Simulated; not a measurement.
# CuF2 (P4/mmm): density of states with PBEsol

Aim: the density of states of CuF2 with PBEsol.

All numbers are computed with an electronic-structure code; they aren't measurements. Logs are shortened: lines on timing, memory, paths and dates and some standing lists are left out, and cuts for length are marked.

## (1) The crystal as given

The structure is tetragonal, space group P4/mmm (No. 123). The conventional cell has a = 3.747 Å, b = 3.747 Å, c = 3.607 Å, α = 90.00°, β = 90.00°, γ = 90.00°. Cu (site symmetry 4/mmm) is surrounded by 4 F at 1.87 Å. F (site symmetry mmm) is surrounded by 2 Cu at 1.87 Å.

The cell comes from a database or a generator and needn't be the stable form of this composition.

## (2) Density of states, PBEsol

input.yaml

```yaml
crystal:
  lattice:
    - [3.747011, 0.0, 0.0]
    - [0.0, 3.747011, 0.0]
    - [0.0, 0.0, 3.607305]
  atoms:
    - { symbol: Cu, position: [0.0, 0.0, 0.0] }
    - { symbol: F, position: [0.0, 0.5, 0.0] }
    - { symbol: F, position: [0.5, 0.0, 0.0] }
hamiltonian:
  xc: pbesol
  pseudopotentials: { kind: paw }
kpoints:
  mp_grid: { grid: [6, 6, 6] }
scf:
  occupations: { method: fermi_dirac, width: 0.05 }
  n_extra_bands: 7
output:
  forces: true
  stress: true
  eigenvalues: true
  dos: { projected: false, de: 0.05, nscf_kmesh: { grid: [9, 9, 9] } }
```

Potentials or basis: built-in PAW.

On the command line:

```bash
$ dft run input.yaml --threads 2 --pin off --max-ram 5632MiB --backend cpu --events-out ev --progress --plain --runs-dir out
```

The program printed:

```text
Warning: RAYON_NUM_THREADS=2 ignored (pool sized by the plan → 2); use --threads N
scf.n_extra_bands = 7 over 17 filled bands (N_el = 33.0): the run solves 24 bands
Engine: dft, aarch64-unknown-linux-gnu
Pseudopotentials: kind: paw
Pseudopotential: Cu, paw, valence charge 19, recommended cutoff 420 eV (normal), Cu.paw
Pseudopotential: F, paw, valence charge 7, recommended cutoff 420 eV (normal), F.paw
Functional definition: PBEsol
  exchange = pbesol_x
  correlation = pbesol_c
Crystal: 3 atoms, lattice volume = 50.647 Å³
Basis set: ecut = 420 eV, 989 PW (Γ), exchange–correlation on 54×54×50 points (8 copies of the dense FFT grid, shifted against one another)
Bands: 24, of which v1, the nominal top of the filled ones, is band 17 counted from 1 (16 counted from 0)
Symmetry: 16 space group operations
Space group: P4/mmm (ITA 123), of the structure as read, at distance tolerance 3.7e-5 Å
k-points: 40 of 216
Non-local potential: Cu, projectors of the file, l = 0: 3, l = 1: 2, l = 2: 3, l = 3: 1
Non-local potential: F, projectors of the file, l = 0: 2, l = 1: 2, l = 2: 1
PAW form: soft (Blöchl's): semilocal exchange-correlation on the pseudo side does not see the compensation charge
PAW frozen core: Cu, regenerated for the run's functional, and the local potential with it (the file was generated under x = pbe(κ = 0.804, μ = 0.2195149727645171), c = pbe(β = 0.06672455060314922))
PAW frozen core: F, regenerated for the run's functional, and the local potential with it (the file was generated under x = pbe(κ = 0.804, μ = 0.2195149727645171), c = pbe(β = 0.06672455060314922))
PAW one-centre angular grid: Cu, 590 points (default); XC on 64 Gauss nodes
PAW one-centre angular grid: F, 110 points (default); XC on 64 Gauss nodes
Initial density: superposition of atomic densities (neutral atoms: chi_scale 0, normalization atom), corrected by the library's trained network
Initial wavefunctions: pseudopotential atomic-orbital guess
Functional: x = pbesol(κ = 0.804, μ = 0.12345679012345678), c = pbesol(β = 0.046)
SCF iter   1: F=—  HF=-8188.075618 eV  |F-HF|=—  |Δ(HF+E_count)|=         —  Δρ=1.32e-2  dr2=4.84e-2  ethr=1.77e-3  ⟨swp⟩=5.5  Hψ=4472  notcnv=0  defer=25
preconditioner: auto → LDOS  [metal: Δε(μ)=0.017 eV  Ē_g=17.261 eV  σ=0.050 eV  W_gap=0.09  n_scr=18 (ndim 8)  ℏωp=26.1 eV  f_vac=0.387  D(μ)=2.00/eV (n_scr^D=18)  β→1.0]
SCF iter   2: F=—  HF=-8188.093155 eV  |F-HF|=—  |Δ(HF+E_count)|=   1.75e-2  Δρ=1.84e-2  dr2=8.63e-2  ethr=1.47e-4  ⟨swp⟩=2.5  Hψ=2187  notcnv=0  defer=79
SCF iter   3: F=—  HF=-8188.061064 eV  |F-HF|=—  |Δ(HF+E_count)|=   3.21e-2  Δρ=1.23e-3  dr2=2.55e-4  ethr=1.47e-4  ⟨swp⟩=2.2  Hψ=1732  notcnv=0  defer=79
SCF iter   4: F=—  HF=-8188.061302 eV  |F-HF|=—  |Δ(HF+E_count)|=   2.38e-4  Δρ=1.12e-3  dr2=4.16e-4  ethr=7.72e-7  ⟨swp⟩=2.0  Hψ=1754  notcnv=0  defer=79
SCF iter   5: F=—  HF=-8188.061283 eV  |F-HF|=—  |Δ(HF+E_count)|=   1.92e-5  Δρ=8.44e-4  dr2=2.30e-4  ethr=7.72e-7  ⟨swp⟩=1.0  Hψ=881  notcnv=0  defer=79
SCF iter   6: F=—  HF=-8188.061244 eV  |F-HF|=—  |Δ(HF+E_count)|=   3.90e-5  Δρ=1.57e-4  dr2=7.50e-6  ethr=6.96e-7  ⟨swp⟩=2.0  Hψ=1073  notcnv=0  defer=79
SCF iter   7: F=—  HF=-8188.061320 eV  |F-HF|=—  |Δ(HF+E_count)|=   7.65e-5  Δρ=1.34e-5  dr2=4.07e-8  ethr=3.03e-10  ⟨swp⟩=8.1  Hψ=5124  notcnv=0
SCF iter   8: F=-8188.061320 eV  HF=-8188.061320 eV  |F-HF|=8.99e-10  |Δ(HF+E_count)|=   9.86e-9  Δρ=1.50e-6  dr2=4.39e-10  ethr=1.23e-10  ⟨swp⟩=3.1  Hψ=3261  notcnv=0
SCF 1 converged in 8 iterations: F = -8188.061320 eV  dr2 = 4.39e-10
NSCF: frozen V_eff on 75 k-points
SCF converged after 8 iterations
Free energy (F): -8188.061320 eV
Harris-Foulkes:  -8188.061320 eV  (|F-HF|=8.99e-10)
Internal energy: -8188.046485 eV  (E = F + TS)
E sigma→0 (E₀):  -8188.053903 eV
Entropy (-TS):   -0.014836 eV (-4.945 meV/atom)
Fermi energy:    1.659936 eV
--- Per-component energies (eV) ---
  E_band       = -731.200944
  E_kinetic    = 704.728234
  E_local      = -7695.090657  (includes V_loc(G=0)·N_el)
  E_nonlocal   = 541.278923
  E_hartree    = 3304.391705
  E_xc         = -242.182232
  E_vxc        = -312.697874  (∫ρ·V_xc dr)
  E_paw        = -2012.406413  (= ΣΔE_a)
  E_vpaw       = -578.207815  (= ΣTr[D̂ρ^β])
  E_aug_tail   = 0.004234  (compensation charges beyond the density's cutoff)
  E_ewald      = -2789.061366
  E_core_change = 0.291087  (= ΣΔE_core)
  E_smearing   = -0.014836  (= −TS)
  E_closure    = -0.000000  (closes the sum)
  Σ components = -8188.061320   (vs F -8188.061320, Δ=0.00e0)
--- Forces (eV/Å), atoms counted from 1 ---
  atom   1  Cu     0.00000000    -0.00000000     0.00000000
  atom   2  F     -0.00000000    -0.00000000     0.00000000
  atom   3  F      0.00000000     0.00000000     0.00000000
  max |Σ_I F_I| component: 1.31e-28 eV/Å
--- Stress (GPa, compression-positive) ---
       -4.544224       0.000000       0.000000
        0.000000      -4.544224       0.000000
        0.000000       0.000000      -0.010615
  P = ⅓ Tr σ = -3.0330 GPa (-30.330 kbar)
--- Band table (eV; the first three rows and the last of 40) ---
  k-point 0: bands = ["-109.9551", "-67.7177", "-67.7177", "-67.0057", "-20.7759", "-20.0647", "-3.4539", "-3.4539", "-1.6741", "-0.8245", "-0.7372", "-0.7372", "-0.3760", "-0.0516", "0.0417", "0.0417", "0.0893", "4.7816", "12.4320", "14.6529", "15.7201", "15.7201", "16.3728", "18.1000"]
  k-point 1: bands = ["-109.9552", "-67.7177", "-67.7177", "-67.0058", "-20.7687", "-20.0609", "-3.4398", "-3.4398", "-1.8754", "-0.8815", "-0.7317", "-0.7317", "-0.3743", "0.0228", "0.0228", "0.0793", "0.0896", "5.1564", "12.0560", "13.3308", "15.8168", "15.8168", "18.2609", "18.5069"]
  k-point 2: bands = ["-109.9551", "-67.7177", "-67.7177", "-67.0060", "-20.7540", "-20.0533", "-3.4111", "-3.4111", "-2.2083", "-0.9910", "-0.7204", "-0.7204", "-0.3708", "-0.0155", "-0.0155", "0.0901", "0.2833", "6.2081", "9.8878", "14.0107", "16.0534", "16.0534", "17.5930", "19.4512"]
  k-point 39: bands = ["-109.9551", "-67.7182", "-67.7182", "-67.0061", "-20.2258", "-20.2258", "-5.4186", "-4.5291", "-3.3244", "-2.2940", "-2.2940", "-0.0087", "0.7196", "0.9987", "1.0422", "1.0422", "3.2624", "7.4791", "12.6967", "12.7548", "14.3316", "14.3316", "14.9788", "14.9788"]
```

It took 2.8 s on 2 threads of Arm Neoverse V2, shared host; peak memory 0.33 GiB.

What came out:

- Free energy: -8188.0613 eV
- Pressure: -3.0 GPa
- Band gap on the k mesh: none (metal or under the smearing width)
- Density of states at the Fermi level: 1.18 states/eV per cell

States per cell in windows of 1 eV (zero at the Fermi level; states under -8 eV left out):
| from (eV) | total |
| --- | --- |
| -8.0 | 0.03 |
| -7.0 | 1.58 |
| -6.0 | 2.06 |
| -5.0 | 1.26 |
| -4.0 | 4.41 |
| -3.0 | 2.30 |
| -2.0 | 5.18 |
| -1.0 | 4.24 |
| 0.0 | 0.66 |
| 1.0 | 0.27 |
| 2.0 | 0.00 |
| 3.0 | 0.08 |
| 4.0 | 0.29 |
| 5.0 | 0.80 |
| 6.0 | 0.80 |
| 7.0 | 0.15 |

Caveat: the pressure holds a Pulay correction of +0.6 GPa for the finite cutoff; an odd number of electrons without spin polarisation forces a metal; a magnetic or distorted state may lie lower; the run has no spin polarisation; semilocal functionals often make such compounds metallic where correlation or magnetic order opens a gap, which also shifts bond lengths; the PAW data sets come from PBE, with cores solved anew for the run's functional, which leaves a small shift of forces and pressure.
